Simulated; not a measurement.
# Stress against strain in SrPb$_{3}$

```
CELL_PARAMETERS angstrom
4.95500 0.00000 0.00000
0.00000 4.95500 0.00000
0.00000 0.00000 5.02500
ATOMIC_POSITIONS crystal
Sr 0.00000 0.00000 0.00000
Pb 0.50000 0.50000 0.00000
Pb 0.00000 0.50000 0.50000
Pb 0.50000 0.00000 0.50000
```

Atom numbers follow the list: Sr1, Pb2, Pb3, Pb4.

The cell is COD entry 1523141, as deposited and not checked against the literature; nothing was relaxed. It is an old determination, and later ones may differ.

Spin–orbit coupling is left out, though it moves levels of the heavy atoms by tenths of an eV or more.

Level of theory: DFT, LDA, all-electron LAPW, scalar-relativistic.

Numerical set-up: a Γ-centred 7×7×7 k mesh, Fermi–Dirac smearing of 0.03 eV, basis error target 1 meV/atom, no spin polarisation.

The strain is applied along the Cartesian axes of the cell as listed (γ is the engineering shear, twice εxy = εyz = εzx). Fractional coordinates are held (clamped ions).

σ is the change of stress from the unstrained cell, whose pressure is -2.44 GPa (positive in compression); in σ tension is positive, so slopes are stress–strain coefficients at that pressure. In a metal the k mesh adds noise.

Only quantities that a quadratic follows smoothly over the whole series are listed; rougher ones are left out.

```tsv
γ	σxy (GPa)	σyz (GPa)
-0.0200	-0.34	-0.26
-0.0100	-0.18	-0.13
0.0000	0.00	0.00
0.0200	0.38	0.30
```

Fit the series and read off the stiffness at zero strain.

Least-squares fits y = p0 + p1 x + p2 x² to the rows give σxy (GPa): p1 = 18, p2 = 55; σyz (GPa): p1 = 14, p2 = 45.

One run, at γ = 0.0100, is withheld. Predict its row.

The fits give 0.18, 0.15; the run gave 0.19, 0.14.

Run times: 5 timed runs behind this (inputs of 4 atoms) took 2.7 to 3.9 min of wall time each (median 3.8 min), on one thread of Arm Neoverse V1. Launch command: `dft run input.yaml --threads 1 --pin off --max-ram 4096MiB --backend cpu --events-out ev --progress --plain --runs-dir out`. The hosts were shared with other jobs. The program was a development build.
